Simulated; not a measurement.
SnAs under changes of volume

One of the cells (22.918 Å³/atom); the others are scaled copies at fixed shape and fractional positions:

```
CELL_PARAMETERS angstrom
0.00000 2.84050 2.84050
2.84050 0.00000 2.84050
2.84050 2.84050 0.00000
ATOMIC_POSITIONS crystal
Sn 0.00000 0.00000 0.00000
As 0.50000 0.50000 0.50000
```

- Program: an electronic-structure code
- Functional: PBEsol
- Potentials or basis: built-in PAW
- Cutoff: 420 eV (not typed: the program's choice for these potentials)
- k mesh: 8 × 8 × 8
- Occupations: fermi-dirac, width 0.05 eV
- Spin: no spin polarisation

| volume (Å³/atom) | energy over the lowest point (meV/atom) | pressure (GPa) |
| --- | --- | --- |
| 21.543 | 35.46 | 6.9 |
| 22.002 | 18.83 | 4.8 |
| 22.460 | 7.84 | 3.0 |
| 22.918 | 1.76 | 1.4 |
| 23.377 | 0.00 | -0.1 |
| 23.835 | ? | ? |
| 24.294 | 7.99 | -2.6 |

Question: What does the run at 23.835 Å³/atom give?

Answer: Energy over the lowest point 2.19 meV/atom; pressure -1.4 GPa.

Worked out: A Birch-Murnaghan fit of order 3 (a polynomial in V^(-2/3)) to the other rows has its minimum at 23.34 Å³/atom with B0 = V·E''(V) = 70 GPa and B' = 4.8. It gives 2.25 meV/atom at 23.835 Å³/atom, against the run's 2.19, and -dE/dV = -1.4 GPa, against -1.4.

Energies are extrapolated to zero smearing.

Caveats: the PAW data sets come from PBE, with cores solved anew for the run's functional, which leaves a small shift of forces and pressure.

Run times: 7 timed runs behind this (PBEsol single point; inputs of 2 atoms) took 1.1 to 1.9 s of wall time each (median 1.4 s), on one thread of Intel Xeon at 2.3 GHz. Launch command: `dft run input.yaml --threads 1 --pin off --max-ram 3584MiB --backend cpu --events-out ev --progress --plain --runs-dir out`. The hosts were shared, so the times are rough. The program was a development build.
